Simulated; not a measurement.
# CuSe2: a scan of the volume

The task, for CuSe2: follow energy and moments against volume.

Method: DFT PBE, scalar-relativistic, plane waves, PAW.

1 further run of the same task is left out (set aside as unsound or not needed).

### Step 1. Starting point

It takes space group Pnnm (No. 58, orthorhombic). Conventional cell: a = 5.023 Å, b = 6.196 Å, c = 3.747 Å, α = 90.00°, β = 90.00°, γ = 90.00°. Cu (site symmetry 2/m) has 6 Se at 2.56 Å as nearest neighbours. Around Se (site symmetry m) lie 1 Se at 2.33 Å and 3 Cu at 2.56 Å.

Coordinates:

```
CELL_PARAMETERS angstrom
5.02260 0.00000 0.00000
0.00000 6.19570 0.00000
0.00000 0.00000 3.74680
ATOMIC_POSITIONS crystal
Cu 0.00000 0.00000 0.00000
Cu 0.50000 0.50000 0.50000
Se 0.18350 0.38490 0.00000
Se 0.81650 0.61510 0.00000
Se 0.68350 0.11510 0.50000
Se 0.31650 0.88490 0.50000
```

Source of the structure: the Crystallography Open Database. It is taken as it stands there.

### Step 2. The base input

The input, input.yaml:

```yaml
crystal:
  lattice:
    - [5.0226, 0.0, 0.0]
    - [0.0, 6.1957, 0.0]
    - [0.0, 0.0, 3.7468]
  atoms:
    - { symbol: Cu, position: [0.0, 0.0, 0.0] }
    - { symbol: Cu, position: [0.5, 0.5, 0.5] }
    - { symbol: Se, position: [0.1835, 0.3849, 0.0] }
    - { symbol: Se, position: [0.8165, 0.6151, 0.0] }
    - { symbol: Se, position: [0.6835, 0.1151, 0.5] }
    - { symbol: Se, position: [0.3165, 0.8849, 0.5] }
basis:
  ecutwfc: 420
kpoints:
  mp_grid: { grid: [8, 6, 10] }
hamiltonian:
  xc: pbe
scf:
  occupations: { method: gaussian, width: 0.1 }
output:
  forces: true
  stress: true
  eigenvalues: true
  populations: true
  write_density: true
  write_potential: true
  elf: true
  volumetric_format: npy
```

Its results, from an earlier run: -5854.5257 eV/atom at zero smearing, pressure 2.44 GPa, largest force 0.370 eV/Å, no gap on the mesh, in 7 SCF cycles and 79 s.

### Step 3. V/V0 = 1.06, start: large parallel starting moments

The input, input.yaml:

```yaml
crystal:
  lattice:
    - [5.1211073619, 0.0, 0.0]
    - [0.0, 6.3172151639, 0.0]
    - [0.0, 0.0, 3.8202853231]
  atoms:
    - { symbol: Cu, position: [0.0, 0.0, 0.0], spin: 2.5 }
    - { symbol: Cu, position: [0.5, 0.5, 0.5], spin: 2.5 }
    - { symbol: Se, position: [0.1835, 0.3849, 0.0] }
    - { symbol: Se, position: [0.8165, 0.6151, 0.0] }
    - { symbol: Se, position: [0.6835, 0.1151, 0.5] }
    - { symbol: Se, position: [0.3165, 0.8849, 0.5] }
basis:
  ecutwfc: 420
kpoints:
  mp_grid: { grid: [8, 6, 10] }
hamiltonian:
  xc: pbe
scf:
  occupations: { method: gaussian, width: 0.1 }
  lower_state_search: "off"
output:
  forces: true
  stress: true
  eigenvalues: true
  populations: true
magnetization:
  spin_polarized: true
```

On the command line:

```
dft run input.yaml --threads 1 --pin off --max-ram 2560MiB --backend cpu --events-out ev --progress --plain --runs-dir out
```

Log (excerpt; [...] marks lines left out):

```text
Warning: RAYON_NUM_THREADS=1 ignored (pool sized by the plan → 1); use --threads N
[...]
Pseudopotentials: kind: paw
Pseudopotential: Cu, paw, valence charge 19, recommended cutoff 420 eV (normal), Cu.paw
Pseudopotential: Se, paw, valence charge 16, recommended cutoff 420 eV (normal), Se.paw
Functional definition: PBE
[...]
Crystal: 6 atoms, lattice volume = 123.591 Å³
Basis set: ecut = 420 eV, 2425 PW (Γ), exchange–correlation on 72×90×54 points (8 copies of the dense FFT grid, shifted against one another)
Bands: 65, of which v1, the nominal top of the filled ones, is band 51 counted from 1 (50 counted from 0)
Symmetry: 8 space group operations
Space group: Pnnm (ITA 58), of the structure as read, at distance tolerance 5.0e-5 Å
Magnetic group: BNS 58.393 (UNI 491), of the structure as read, at distance tolerance 5.0e-5 Å
k-points: 120 of 480
[...]
Starting moments: Σ|m| = 5 μB on 2 of 6 sites
[...]
SCF iter   1: F=—  HF=-35125.237905 eV  |F-HF|=—  |Δ(HF+E_count)|=         —  Δρ=1.42e-1 (↑1.42e-1 ↓9.94e-2)  dr2=2.35e0  dr2_m=1.61e1  M=1.282 μB ∫|m|=1.423 μB  β_m=0.30  ethr=2.29e-3  ⟨swp⟩=1.6  Hψ=71015  notcnv=0
[...]
spin=Collinear: Kerker preconditioning applied to the charge; magnetization (m = ρ↑ − ρ↓) channel mixes plain (no charge-response kernel on spin).
[...]
spin-set hold released at iteration 8 (site moments contracting): the magnetisation degrees of freedom join the quasi-Newton model from the next iteration; the mixer history was flushed
[...]
WARN: the starting moments were not kept: the SCF closed with an absolute magnetisation of 7.4e-6 μB, where they sum to 5 μB in size (2 sites). That is at most 0.1 of that sum. Measured as dr2_m measures the in/out step, that magnetisation stands 7.6e-12 eV from none, at or under the [...]
SCF converged after 18 iterations
Magnetization: -0.0000 μB (51.0000 up, 51.0000 down)
Absolute magnetization: 0.0000 μB (∫|ρ↑−ρ↓|, with the PAW one-centre terms)
Spin contamination: 0.0000 ħ² per cell (⟨S²⟩ above its minimum at these occupations)
Per-site moments (μB) at R_I (Å): [(-6.969824574839536e-7, 1.0752928802752182), (-6.969824571807362e-7, 1.0752928802752182), (-6.573791553198525e-7, 0.9802481753932528), (-6.573791551906476e-7, 0.9802481753932528), (-6.573791553096107e-7, 0.9802481753932528), (-6.57379155166092e-7, [...]
Free energy (F): -35127.167029 eV
[...]
E sigma→0 (E₀):  -35127.159901 eV
Entropy (-TS):   -0.014254 eV (-2.376 meV/atom)
Fermi energy:    9.886974 eV
[...]
--- Forces (eV/Å), atoms counted from 1 ---
  atom   1  Cu     0.00000000     0.00000000    -0.00000000
  atom   2  Cu     0.00000000     0.00000000    -0.00000000
  atom   3  Se     0.08919724     0.04980930     0.00000000
  atom   4  Se    -0.08919724    -0.04980930    -0.00000000
  atom   5  Se     0.08919724    -0.04980930     0.00000000
  atom   6  Se    -0.08919724     0.04980930    -0.00000000
[...]
--- Stress (GPa, compression-positive) ---
       -2.073385       0.000000      -0.000000
        0.000000      -2.228627      -0.000000
       -0.000000      -0.000000      -1.440928
  P = ⅓ Tr σ = -1.9143 GPa (-19.143 kbar)
--- Band table (eV; the first three rows and the last of 240) ---
[...]
--- Löwdin populations: 6 sites ---
  site symbol       q [e]    m [muB]
     0     Cu     18.3426    -0.0000
     1     Cu     18.3426    -0.0000
     2     Se     16.2283    -0.0000
     3     Se     16.2283    -0.0000
     4     Se     16.2283    -0.0000
     5     Se     16.2283    -0.0000
  spilling = 0.003937 (of n_electrons = 102.000000)
```

It took 4.7 min on 1 thread of Arm Neoverse V1, shared host; peak memory 1.2 GiB.

Read-out: -5854.5267 eV/atom at zero smearing, pressure -1.91 GPa, largest force 0.102 eV/Å and no gap on the mesh. The moments have vanished. The log warns that the starting moments were lost.

### Step 4. V/V0 = 1.12, start: large parallel starting moments

Changes to input.yaml since step 3:

```diff
@@ -2,5 +2,5 @@
   lattice:
-    - [5.1211073619, 0.0, 0.0]
-    - [0.0, 6.3172151639, 0.0]
-    - [0.0, 0.0, 3.8202853231]
+    - [5.2159641752, 0.0, 0.0]
+    - [0.0, 6.4342271414, 0.0]
+    - [0.0, 0.0, 3.8910473802]
   atoms:
```

On the command line:

```
dft run input.yaml --threads 1 --pin off --max-ram 2560MiB --backend cpu --events-out ev --progress --plain --runs-dir out
```

Log (excerpt; [...] marks lines left out):

```text
Warning: RAYON_NUM_THREADS=1 ignored (pool sized by the plan → 1); use --threads N
[...]
Pseudopotentials: kind: paw
Pseudopotential: Cu, paw, valence charge 19, recommended cutoff 420 eV (normal), Cu.paw
Pseudopotential: Se, paw, valence charge 16, recommended cutoff 420 eV (normal), Se.paw
Functional definition: PBE
[...]
Crystal: 6 atoms, lattice volume = 130.586 Å³
Basis set: ecut = 420 eV, 2561 PW (Γ), exchange–correlation on 72×90×54 points (8 copies of the dense FFT grid, shifted against one another)
Bands: 65, of which v1, the nominal top of the filled ones, is band 51 counted from 1 (50 counted from 0)
Symmetry: 8 space group operations
Space group: Pnnm (ITA 58), of the structure as read, at distance tolerance 5.1e-5 Å
Magnetic group: BNS 58.393 (UNI 491), of the structure as read, at distance tolerance 5.1e-5 Å
k-points: 120 of 480
[...]
Starting moments: Σ|m| = 5 μB on 2 of 6 sites
[...]
WARN: the starting moments were not kept: the SCF closed with an absolute magnetisation of 1.5e-5 μB, where they sum to 5 μB in size (2 sites). That is at most 0.1 of that sum. Measured as dr2_m measures the in/out step, that magnetisation stands 1.7e-11 eV from none, at or under the [...]
Free energy (F): -35127.011477 eV
[...]
E sigma→0 (E₀):  -35127.003957 eV
Entropy (-TS):   -0.015040 eV (-2.507 meV/atom)
Fermi energy:    8.999490 eV
[...]
--- Forces (eV/Å), atoms counted from 1 ---
  atom   1  Cu    -0.00000000     0.00000000    -0.00000000
  atom   2  Cu     0.00000000     0.00000000     0.00000000
  atom   3  Se    -0.10634479     0.23912402     0.00000000
  atom   4  Se     0.10634479    -0.23912402    -0.00000000
  atom   5  Se    -0.10634479    -0.23912402    -0.00000000
  atom   6  Se     0.10634479     0.23912402     0.00000000
[...]
--- Stress (GPa, compression-positive) ---
       -5.832887      -0.000000      -0.000000
       -0.000000      -5.413594      -0.000000
       -0.000000      -0.000000      -3.864195
  P = ⅓ Tr σ = -5.0369 GPa (-50.369 kbar)
--- Band table (eV; the first three rows and the last of 240) ---
[...]
--- Löwdin populations: 6 sites ---
  site symbol       q [e]    m [muB]
     0     Cu     18.3484    -0.0000
     1     Cu     18.3484    -0.0000
     2     Se     16.2311    -0.0000
     3     Se     16.2311    -0.0000
     4     Se     16.2311    -0.0000
     5     Se     16.2311    -0.0000
  spilling = 0.003714 (of n_electrons = 102.000000)
```

Wall time 4.8 min (1 thread of Arm Neoverse V1, shared host); peak memory 1.3 GiB.

Read-out: -5854.5007 eV/atom at zero smearing, pressure -5.04 GPa, largest force 0.262 eV/Å and no gap on the mesh. The moments have vanished. The log warns that the starting moments were lost.

### Step 5. V/V0 = 1.2, start: large parallel starting moments

Changes to input.yaml since step 4:

```diff
@@ -2,5 +2,5 @@
   lattice:
-    - [5.2159641752, 0.0, 0.0]
-    - [0.0, 6.4342271414, 0.0]
-    - [0.0, 0.0, 3.8910473802]
+    - [5.3373089296, 0.0, 0.0]
+    - [0.0, 6.5839136971, 0.0]
+    - [0.0, 0.0, 3.981569127]
   atoms:
@@ -26,2 +26,6 @@
   populations: true
+  write_density: true
+  write_potential: true
+  elf: true
+  volumetric_format: npy
 magnetization:
```

On the command line:

```
dft run input.yaml --threads 1 --pin off --max-ram 2560MiB --backend cpu --events-out ev --progress --plain --runs-dir out
```

Log (excerpt; [...] marks lines left out):

```text
Warning: RAYON_NUM_THREADS=1 ignored (pool sized by the plan → 1); use --threads N
[...]
Pseudopotentials: kind: paw
Pseudopotential: Cu, paw, valence charge 19, recommended cutoff 420 eV (normal), Cu.paw
Pseudopotential: Se, paw, valence charge 16, recommended cutoff 420 eV (normal), Se.paw
Functional definition: PBE
[...]
Crystal: 6 atoms, lattice volume = 139.914 Å³
Basis set: ecut = 420 eV, 2699 PW (Γ), exchange–correlation on 72×90×54 points (8 copies of the dense FFT grid, shifted against one another)
Bands: 65, of which v1, the nominal top of the filled ones, is band 51 counted from 1 (50 counted from 0)
Symmetry: 8 space group operations
Space group: Pnnm (ITA 58), of the structure as read, at distance tolerance 5.2e-5 Å
Magnetic group: BNS 58.393 (UNI 491), of the structure as read, at distance tolerance 5.2e-5 Å
k-points: 120 of 480
[...]
Starting moments: Σ|m| = 5 μB on 2 of 6 sites
[...]
WARN: the starting moments were not kept: the SCF closed with an absolute magnetisation of 1.3e-5 μB, where they sum to 5 μB in size (2 sites). That is at most 0.1 of that sum. Measured as dr2_m measures the in/out step, that magnetisation stands 1.2e-11 eV from none, at or under the [...]
Free energy (F): -35126.630224 eV
[...]
E sigma→0 (E₀):  -35126.622115 eV
Entropy (-TS):   -0.016218 eV (-2.703 meV/atom)
Fermi energy:    7.951343 eV
[...]
--- Forces (eV/Å), atoms counted from 1 ---
  atom   1  Cu     0.00000000    -0.00000000    -0.00000000
  atom   2  Cu     0.00000000     0.00000000    -0.00000000
  atom   3  Se    -0.31970038     0.44023091     0.00000000
  atom   4  Se     0.31970038    -0.44023091    -0.00000000
  atom   5  Se    -0.31970038    -0.44023091     0.00000000
  atom   6  Se     0.31970038     0.44023091    -0.00000000
[...]
--- Stress (GPa, compression-positive) ---
       -9.252946       0.000000      -0.000000
        0.000000      -8.270399      -0.000000
       -0.000000      -0.000000      -6.012524
  P = ⅓ Tr σ = -7.8453 GPa (-78.453 kbar)
--- Band table (eV; the first three rows and the last of 240) ---
[...]
--- Löwdin populations: 6 sites ---
  site symbol       q [e]    m [muB]
     0     Cu     18.3561    -0.0000
     1     Cu     18.3561    -0.0000
     2     Se     16.2339    -0.0000
     3     Se     16.2339    -0.0000
     4     Se     16.2339    -0.0000
     5     Se     16.2339    -0.0000
  spilling = 0.003452 (of n_electrons = 102.000000)
```

Run time: 5.4 min. Hardware: 1 thread of Arm Neoverse V1, shared host; peak memory 1.4 GiB.

By site:

```tsv
atom	Löwdin electrons
Cu1	18.36
Cu2	18.36
Se3	16.23
Se4	16.23
Se5	16.23
Se6	16.23
```

The Löwdin counts miss 0.35 of the 102 electrons, which the atomic orbitals do not span, so they are no charges.

Density in a lattice plane of the grid's cell (edges 5.34 and 6.58 Å, at 0.000 of the third edge), which holds Cu and Se.

Ten even steps from '0' (0.02 e/Å³) to '9' (70.25 e/Å³):
```
32000000000000000002
00000000000000000000
00000000000000000000
00000000000000000000
00000000000000000000
00000000000000000000
00000000000000013200
00000000000000024410
00000000000000001100
00000000000000000000
00011000000000000000
00144200000000000000
00023100000000000000
00000000000000000000
00000000000000000000
00000000000000000000
00000000000000000000
00000000000000000000
32000000000000000002
95100000000000000015
```
Columns run along the first of these edges and rows up along the second, over one cell in 20 and 20 even steps from the bottom left corner. Atoms in the plane (fractional): Cu at (0.00, 0.00), Se at (0.18, 0.38), Se at (0.82, 0.62).

ELF in the same plane.

Values, 12 rows by 10 columns:
```
0.32 0.20 0.13 0.10 0.05 0.02 0.02 0.08 0.13 0.19
0.15 0.13 0.10 0.07 0.04 0.02 0.04 0.24 0.41 0.27
0.59 0.15 0.04 0.03 0.02 0.03 0.23 0.63 0.80 0.82
0.69 0.24 0.06 0.03 0.03 0.09 0.53 0.70 0.40 0.68
0.64 0.45 0.48 0.43 0.12 0.12 0.63 0.75 0.25 0.45
0.68 0.67 0.72 0.78 0.46 0.10 0.46 0.78 0.72 0.67
0.64 0.45 0.25 0.75 0.63 0.12 0.12 0.43 0.48 0.45
0.69 0.68 0.40 0.70 0.53 0.09 0.03 0.03 0.06 0.24
0.59 0.82 0.80 0.63 0.23 0.03 0.02 0.03 0.04 0.15
0.15 0.27 0.41 0.24 0.04 0.02 0.04 0.07 0.10 0.13
0.32 0.19 0.13 0.08 0.02 0.02 0.05 0.10 0.13 0.20
0.93 0.35 0.13 0.10 0.03 0.02 0.03 0.10 0.13 0.35
```
Columns run along the first of these edges and rows up along the second, over one cell in 10 and 12 even steps from the bottom left corner. Atoms in the plane (fractional): Cu at (0.00, 0.00), Se at (0.18, 0.38), Se at (0.82, 0.62).

Both are smooth fields of the valence electrons: close to the nuclei they are not physical.

Maxima of ELF outside the ion cores: 0.85 in the shell around Se, 0.9 Å from Se; 0.85 on the Se–Cu line, 0.9 Å from Se.

This run gives -5854.4370 eV/atom at zero smearing, pressure -7.85 GPa, largest force 0.544 eV/Å and no gap on the mesh. The moments have vanished. The log warns that the starting moments were lost.

### Step 6. V/V0 = 1.3, start: large parallel starting moments

Changes to input.yaml since step 5:

```diff
@@ -2,5 +2,5 @@
   lattice:
-    - [5.3373089296, 0.0, 0.0]
-    - [0.0, 6.5839136971, 0.0]
-    - [0.0, 0.0, 3.981569127]
+    - [5.4816298945, 0.0, 0.0]
+    - [0.0, 6.7619428856, 0.0]
+    - [0.0, 0.0, 4.0892308543]
   atoms:
@@ -26,6 +26,2 @@
   populations: true
-  write_density: true
-  write_potential: true
-  elf: true
-  volumetric_format: npy
 magnetization:
```

On the command line:

```
dft run input.yaml --threads 1 --pin off --max-ram 2560MiB --backend cpu --events-out ev --progress --plain --runs-dir out
```

Log (excerpt; [...] marks lines left out):

```text
Warning: RAYON_NUM_THREADS=1 ignored (pool sized by the plan → 1); use --threads N
[...]
Pseudopotentials: kind: paw
Pseudopotential: Cu, paw, valence charge 19, recommended cutoff 420 eV (normal), Cu.paw
Pseudopotential: Se, paw, valence charge 16, recommended cutoff 420 eV (normal), Se.paw
Functional definition: PBE
[...]
Crystal: 6 atoms, lattice volume = 151.573 Å³
Basis set: ecut = 420 eV, 2985 PW (Γ), exchange–correlation on 80×96×60 points (8 copies of the dense FFT grid, shifted against one another)
Bands: 65, of which v1, the nominal top of the filled ones, is band 51 counted from 1 (50 counted from 0)
Symmetry: 8 space group operations
Space group: Pnnm (ITA 58), of the structure as read, at distance tolerance 5.3e-5 Å
Magnetic group: BNS 58.393 (UNI 491), of the structure as read, at distance tolerance 5.3e-5 Å
k-points: 120 of 480
[...]
Starting moments: Σ|m| = 5 μB on 2 of 6 sites
[...]
WARN: the starting moments were not kept: the SCF closed with an absolute magnetisation of 4.7e-6 μB, where they sum to 5 μB in size (2 sites). That is at most 0.1 of that sum. Measured as dr2_m measures the in/out step, that magnetisation stands 1.5e-12 eV from none, at or under the [...]
Free energy (F): -35125.976746 eV
[...]
E sigma→0 (E₀):  -35125.967781 eV
Entropy (-TS):   -0.017931 eV (-2.988 meV/atom)
Fermi energy:    6.819994 eV
[...]
--- Forces (eV/Å), atoms counted from 1 ---
  atom   1  Cu     0.00000000    -0.00000000     0.00000000
  atom   2  Cu     0.00000000    -0.00000000     0.00000000
  atom   3  Se    -0.52671550     0.62874640     0.00000000
  atom   4  Se     0.52671550    -0.62874640    -0.00000000
  atom   5  Se    -0.52671550    -0.62874640    -0.00000000
  atom   6  Se     0.52671550     0.62874640     0.00000000
[...]
--- Stress (GPa, compression-positive) ---
      -11.804231      -0.000000      -0.000000
       -0.000000     -10.351234      -0.000000
       -0.000000      -0.000000      -7.543545
  P = ⅓ Tr σ = -9.8997 GPa (-98.997 kbar)
--- Band table (eV; the first three rows and the last of 240) ---
[...]
--- Löwdin populations: 6 sites ---
  site symbol       q [e]    m [muB]
     0     Cu     18.3657     0.0000
     1     Cu     18.3657     0.0000
     2     Se     16.2363    -0.0000
     3     Se     16.2363    -0.0000
     4     Se     16.2363    -0.0000
     5     Se     16.2363    -0.0000
  spilling = 0.003170 (of n_electrons = 102.000000)
```

It took 5.2 min on 1 thread of Arm Neoverse V1, shared host; peak memory 1.5 GiB.

Result: -5854.3280 eV/atom at zero smearing, pressure -9.90 GPa, largest force 0.820 eV/Å and no gap on the mesh. The moments have vanished. The log warns that the starting moments were lost.

### Step 7. What the volume changes

The cell is scaled evenly at fixed fractional positions; V0 is the volume of the base cell. Start: large parallel starting moments.

```tsv
V/V0	energy above the lowest (meV/atom)	pressure (GPa)
1.06	0.00	-1.9
1.12	26.0	-5.0
1.20	89.6	-7.8
1.30	199	-9.9
```

### Step 8. Outcome

```
                                             quantity        value
lowest point, start “large parallel starting moments”  V/V0 = 1.06
```

**Reading.** For the start “large parallel starting moments” the lowest point lies at V/V0 = 1.06, the smallest volume tried; all points are expanded cells, and the minimum lies below them. From this start no run keeps a moment; that shows where this start leads, and other orders were not tried at these volumes. The listed cell is far from this method's equilibrium (2.4 GPa, forces up to 0.37 eV/Å), so its values are not those of the relaxed crystal.
